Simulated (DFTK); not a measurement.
AlAs under changes of volume

One of the cells (22.675 Å³/atom); the others are scaled copies at fixed shape and fractional positions:

```
CELL_PARAMETERS angstrom
0.00000 2.83040 2.83040
2.83040 0.00000 2.83040
2.83040 2.83040 0.00000
ATOMIC_POSITIONS crystal
As 0.75000 0.75000 0.75000
Al 0.00000 0.00000 0.00000
```

* Program: DFTK 0.8.2
* Functional: PBEsol
* Potentials or basis: dojo.nc.sr.pbesol.v0_4_1.standard.upf (PBEsol)
* Cutoff: 1143 eV
* k mesh: 8 × 8 × 8
* Occupations: fermi-dirac, width 0.05 eV
* Spin: no spin polarisation

```csv
volume (Å³/atom),energy over the lowest point (meV/atom),pressure (GPa),gap on the mesh (eV)
21.314,25.48,5.7,1.21
21.768,11.98,3.8,1.25
22.221,?,?,?
22.675,0.00,0.5,1.33
23.128,0.55,-0.9,1.36
23.582,4.89,-2.2,1.39
24.035,12.64,-3.3,1.42
```

Task: What does the run at 22.221 Å³/atom give?

Result: Energy over the lowest point 3.66 meV/atom; pressure 2.1 GPa; gap on the mesh 1.29 eV.

Worked out: A Birch-Murnaghan fit of order 3 (a polynomial in V^(-2/3)) to the other rows has its minimum at 22.84 Å³/atom with B0 = V·E''(V) = 72 GPa and B' = 4.2. It gives 3.67 meV/atom at 22.221 Å³/atom, against the run's 3.66, and -dE/dV = 2.1 GPa, against 2.1. A straight line through the other rows of the gap, of slope 1.76 eV per unit of ln V, gives 1.29 eV, against the run's 1.29.

Energies are extrapolated to zero smearing.

A mesh can miss the band edges. Spin-orbit coupling on As is left out.

Run times: 7 timed runs behind this (PBEsol single point; inputs of 2 atoms) needed 1.8 to 2.4 min of wall time each (median 2 min), on one thread of Intel Xeon Platinum 8375C (Ice Lake). Launch command: `julia --threads=1 run.jl`. The hosts were shared with other jobs, which can slow a run.
